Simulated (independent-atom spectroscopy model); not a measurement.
Simulated without chemical shifts from Dirac-Slater cross sections, dipole angular factors and TPP-2M paths; analyser transmission is flat. The TPP-2M gap parameter is set to 0, which shortens the paths if the solid is an insulator. At this photon energy non-dipole terms are ignored and TPP-2M is extrapolated. Listed are full shells bound by more than 14 eV, with kinetic energy above 150 eV and area above 1 % of the strongest (a doublet is listed only if both partners pass the cuts on binding and kinetic energy, and then whole if its stronger partner passes 1 %); Auger lines and the 2s levels of N, O and F are left out, and shallow levels are bands in real solids. Conditions: photon energy 9251.7 eV, 54.7° between source and analyser; density 6.599 g/cm³.

**Question.** Every element of the compound shows at least one peak. Which elements are present, and in what ratio?

```
binding energy (eV)  relative intensity
              100.0                 8.4
              103.5                 4.6
              109.0                 3.4
              159.5                16.7
              206.5                 6.4
              223.2                 3.8
              291.0                 4.7
              883.8                 9.5
              902.4                 7.0
             1116.4                57.6
             1143.2                31.6
             1187.0                27.5
             1274.0                16.0
             1299.0               100.0
             1436.0                17.8
             5723.0                87.2
             6164.0                46.6
             6548.0                33.0
```

In this model the signal per atom, relative to the largest, is 0.191 for the peak at 1299.0, 1.00 for the peak at 5723.0.

**Answer.** CeGa₆. Assignments: 100.0 Ga 3p3/2, 103.5 Ga 3p1/2, 109.0 Ce 4d, 159.5 Ga 3s, 206.5 Ce 4p3/2, 223.2 Ce 4p1/2, 291.0 Ce 4s, 883.8 Ce 3d5/2, 902.4 Ce 3d3/2, 1116.4 Ga 2p3/2, 1143.2 Ga 2p1/2, 1187.0 Ce 3p3/2, 1274.0 Ce 3p1/2, 1299.0 Ga 2s, 1436.0 Ce 3s, 5723.0 Ce 2p3/2, 6164.0 Ce 2p1/2, 6548.0 Ce 2s. Intensity over signal per atom gives Ga 100.0/0.191 ≈ 520, Ce 87.2/1.00 ≈ 87, in the ratio 6 : 1.
